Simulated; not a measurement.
The system is In2Ni3S2.

```
In Ni S
1.0
     2.68884    1.55240    4.49403
    -2.68884    1.55240    4.49403
     0.00000   -3.10481    4.49403
In Ni S
2 3 2
Direct
  0.00000 0.00000 0.00000
  0.50000 0.50000 0.50000
  0.00000 0.00000 0.50000
  0.00000 0.50000 0.00000
  0.50000 0.00000 0.00000
  0.27692 0.27692 0.27692
  0.72308 0.72308 0.72308
```

The cell is a database's computed one.

```yaml
Program: an electronic-structure code
Task: relaxation of cell and atoms
Functional: PBEsol
Potentials_or_basis: built-in PAW
Cutoff: "420 eV (not typed: the program's choice for these potentials)"
k_mesh: 6 × 6 × 6
Occupations: fermi-dirac, width 0.05 eV
Spin: collinear spin, ferromagnetic start
Starting_moments: "[0.0, 0.0, 1.0, 1.0, 1.0, 0.0, 0.0] μB"
```

At the start: volume 16.08 Å³/atom.

Q: How do energy, volume and symmetry change on relaxing?

A: It ends after 6 steps and the volume is 15.62 Å³/atom (-2.9 %); space group R-3m (No. 166, to 0.05 Å); moment 0.00 μB per cell.

The path:
```
step  energy change (eV)  largest force (eV/Å)  volume (Å³)
   1              0.0000                0.0190       112.55
   2             -0.0211                0.0991       108.41
   3             -0.0259                0.0010       109.48
   4             -0.0261                0.0008       109.39
   5             -0.0261                0.0001       109.34
   6             -0.0252                0.0000       109.34
```

Final structure:
```xyz
7
Lattice="2.6603 1.5359 4.4599 -2.6603 1.5359 4.4599 0.0000 -3.0718 4.4599" Properties=species:S:1:pos:R:3 pbc="T T T"
In    0.0000    0.0000    0.0000
In    0.0000    0.0000    6.6899
Ni    0.0000   -1.5359    2.2300
Ni   -1.3301    0.7680    2.2300
Ni    1.3301    0.7680    2.2300
S     0.0000    0.0000    3.7287
S     0.0000    0.0000    9.6511
```

Caveat: the plane-wave basis is chosen anew once the cell has moved, so the energies of steps on either side of that aren't comparable; the PAW data sets come from PBE, with cores solved anew for the run's functional, which leaves a small shift of forces and pressure; the starting moments weren't kept.

Cost: the PBEsol cell relaxation behind this (7 atoms in its input) took 65 s of wall time on 4 threads of Arm Neoverse V2, with a peak memory of 0.71 GiB. Launch command: `dft run input.yaml --threads 4 --pin off --max-ram 11264MiB --backend cpu --events-out ev --progress --plain --runs-dir out`. The host was shared with other jobs. The program was a development build.
